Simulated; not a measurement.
## Debugging a calculation of Al₃Ni₅

The input below was meant for crystalline Al₃Ni₅, with PBE, plane waves and PAW.

```yaml
crystal:
  lattice:
    - [3.2778494058, -3.7004715487, 0.0]
    - [3.2778494058, 3.7004715487, 0.0]
    - [0.0, 0.0, 3.72527337]
  atoms:
    - { symbol: Al, position: [0.5, 0.5, 0.0] }
    - { symbol: Al, position: [0.77873701, 0.22126299, 0.5] }
    - { symbol: Al, position: [0.22126299, 0.77873701, 0.5] }
    - { symbol: Ni, position: [0.0, 0.0, 0.0] }
    - { symbol: Ni, position: [0.0, 0.5, 0.0] }
    - { symbol: Ni, position: [0.5, 0.0, 0.0] }
    - { symbol: Ni, position: [0.27589205, 0.27589205, 0.5] }
    - { symbol: Ni, position: [0.72410795, 0.72410795, 0.5] }
basis:
  ecutwfc: 130
kpoints:
  mp_grid: { grid: [8, 8, 10] }
hamiltonian:
  xc: pbe
scf:
  occupations: { method: gaussian, width: 0.1 }
  max_iter: 52
output:
  forces: true
  stress: true
  eigenvalues: true
```

Command:

```bash
dft run input.yaml --threads 2 --pin off --max-ram 5120MiB --backend cpu --events-out ev --progress --plain --runs-dir out
```

Output, shortened (HF is the Harris–Foulkes energy, dr2 the density residual in eV):

```text
Warning: basis.ecutwfc = 130 eV is below the records' recommended 420 eV, and the density's cutoff is lower with it unless basis.ecutrho_ratio is high enough to keep the records' density cutoff: compare with a run at a higher cutoff
Pseudopotential: Al, paw, valence charge 3, recommended cutoff 420 eV (normal)
Pseudopotential: Ni, paw, valence charge 18, recommended cutoff 420 eV (normal)
Crystal: 8 atoms, lattice volume = 90.372 Å³
Basis set: ecut = 130 eV, 307 PW (Γ), exchange–correlation on 40×40×30 points (8 copies of the dense FFT grid, shifted against one another)
Bands: 60, of which v1, the nominal top of the filled ones, is band 50 counted from 1 (49 counted from 0)
Symmetry: 8 space group operations
Space group: Cmmm (ITA 65), of the structure as read, at distance tolerance 4.5e-5 Å
k-points: 126 of 640
Initial density: superposition of atomic densities, corrected by the library's trained network
SCF iter   1: HF=-30278.486691 eV  Δρ=1.50e0  dr2=1.18e3
SCF iter   2: HF=-30096.245853 eV  Δρ=1.00e0  dr2=4.34e2
SCF iter   3: HF=-29893.814141 eV  Δρ=3.40e-1  dr2=7.53e1
SCF iter   4: HF=-29872.017982 eV  Δρ=1.08e-1  dr2=8.81e0
   ...
SCF iter  11: HF=-29869.444629 eV  Δρ=2.14e-4  dr2=2.79e-5
SCF iter  12: HF=-29869.444629 eV  Δρ=2.53e-5  dr2=4.04e-7
SCF iter  13: F=-29869.444629 eV  HF=-29869.444629 eV  Δρ=8.10e-6  dr2=4.28e-8
SCF 1 converged in 13 iterations: F = -29869.444629 eV  dr2 = 4.28e-8
SCF converged after 13 iterations
Free energy (F): -29869.444629 eV
E sigma→0 (E₀):  -29869.435778 eV
Entropy (-TS):   -0.017702 eV (-2.213 meV/atom)
Fermi energy:    16.996038 eV
--- Forces (eV/Å), atoms counted from 1 ---
  atom   1  Al     0.00000000    -0.00000000     0.00000000
  atom   2  Al    -0.00000000     1.04256655     0.00000000
  atom   3  Al     0.00000000    -1.04256655    -0.00000000
  atom   4  Ni    -0.00000000    -0.00000000     0.00000000
  atom   5  Ni    -0.00000000     0.00000000     0.00000000
  atom   6  Ni     0.00000000    -0.00000000     0.00000000
  atom   7  Ni     4.61768214     0.00000000    -0.00000000
  atom   8  Ni    -4.61768214    -0.00000000     0.00000000
--- Stress (GPa, compression-positive) ---
       33.185769      -0.000000      -0.000000
       -0.000000      93.624933       0.000000
       -0.000000       0.000000      76.992323
  P = ⅓ Tr σ = 67.9343 GPa (679.343 kbar)
```

Question: The run finished without an error. What is wrong all the same?

Answer: The fault is a cutoff far under the potentials' need. The plane waves can't represent the pseudo-wavefunctions. The cure is the recommended cutoff.

Fix (which also takes the iteration limit of the reference run):

```diff
 basis:
-  ecutwfc: 130
+  ecutwfc: 420
 scf:
-  max_iter: 52
```

With the mended input the run converges and gives no gap, a largest force of 0.042 eV/Å. The faulty run's energy lay 118 eV per atom higher.

The mended run took 59 s on 2 threads of Intel(R) Xeon(R) Processor @ 2.50GHz (Skylake/Cascade Lake), with other jobs on the host, peak memory 0.73 GiB.